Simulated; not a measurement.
ZrAu2: what symmetry allows forces and stress to be

```
CELL_PARAMETERS angstrom
-1.80729 1.80729 4.86744
1.80729 -1.80729 4.86744
1.80729 1.80729 -4.86744
ATOMIC_POSITIONS crystal
Zr 0.00000 0.00000 0.00000
Au 0.68219 0.68219 0.00000
Au 0.31781 0.31781 0.00000
```

Level of theory: DFT PBE, scalar-relativistic, plane waves, PAW.

Plane waves to 420 eV, a k mesh through Γ of 16×16×16 on the computed 3-atom cell and Gaussian smearing (0.10 eV); no spin polarisation.

This distorted cell has space group I4/mmm, with 16 operations.

Task: Without a calculation: in which directions can each atom feel a force?

Result: A force must be left unchanged by every operation that keeps its atom in place, so it lies in the space that those operations leave fixed. Atoms that the group maps onto each other feel forces of one size.
```tsv
atom	site symmetry	operations at the site	equivalent to atom	allowed force (Cartesian)
Zr1	4/mmm	16	1	none
Au2	4mm	8	2	along (0.00, 0.00, 1.00)
Au3	4mm	8	2	along (0.00, 0.00, 1.00)
```

That leaves 1 independent force component of 9. A relaxation in this cell that keeps the symmetry moves the atoms in these directions alone.

Task: And the stress tensor?

Result: It must be invariant under the point group, which leaves 2 independent components: yz, xz, xy vanish; xx = yy.

Task: Do the computed values obey this?

Result: Yes. Forces (eV/Å):
```
Zr1  0.000  0.000  0.000
Au2  0.000  0.000 -0.826
Au3  0.000  0.000  0.826
```

Stress (GPa, compression positive, xx yy zz yz xz xy): -9.39 -9.39 -15.12 0.00 0.00 0.00. The program imposes the same operations on density, forces and stress, so this confirms the analysis and is no independent test of the calculation.

Spin–orbit coupling is left out, which can shift energies with elements as heavy as these.

Cost: the PBE single point behind this (3 atoms in its input) took 25 s on one thread (processor not recorded). Command: `dft run input.yaml --threads 1 --pin off --max-ram 1331MiB --backend cpu --events-out ev --progress --plain --runs-dir out`. The program was a development build.
